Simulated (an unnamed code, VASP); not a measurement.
## MgSb in VASP and in the unnamed code

```xyz
2
Lattice="0.0000 2.9717 2.9717 2.9717 0.0000 2.9717 2.9717 2.9717 0.0000" Properties=species:S:1:pos:R:3 pbc="T T T"
Mg    0.0000    0.0000    0.0000
Sb    2.9717    2.9717    2.9717
```

Alike in both runs: task relaxation of cell and atoms; functional PBEsol; k mesh 12 × 12 × 12; occupations gaussian, width 0.1 eV; no spin polarisation.

```csv
,VASP,unnamed code
version,VASP 6.6.1,unnamed code
potentials or method,"VASP PAW PBE potentials, release 64 (Mg, Sb)","scalar-relativistic, plane waves, PAW"
plane-wave cutoff (eV),600,420
valence electrons in the cell,7,25
```

The unnamed code gave:

- gap on the k mesh at the Fermi level, each at its own relaxed structure (eV): none
- relaxed volume (Å³/atom): 25.33
- relaxed cell length with the largest relative difference (Å): 4.153
- energy change over the relaxation (meV/atom): -5

Task: What did VASP give for the same quantities?

Result: gap on the k mesh at the Fermi level, each at its own relaxed structure (eV): none; relaxed volume (Å³/atom): 25.36; relaxed cell length with the largest relative difference (Å): 4.155; energy change over the relaxation (meV/atom): -4.

A gap of «none» marks a metal or a gap that the smearing closes. The two sets of potentials don't hold the same shells in valence.

Caveats: the PAW data sets were made with another functional, which shifts forces and pressure a little (VASP). Spin-orbit coupling is left out, which matters for the levels of Sb.

Time and hardware:

- unnamed code: 24 s of wall time on 1 thread of an Arm Neoverse N1, started by `dft run input.yaml --threads 1 --pin off --max-ram 2560MiB --backend cpu --events-out ev --progress --plain --runs-dir out`.

Each run was timed once on a shared host, so it is rough. The unnamed code's time covers its whole relaxation, of 4 steps. The unnamed code was a development build. These times show the scale of the cost.
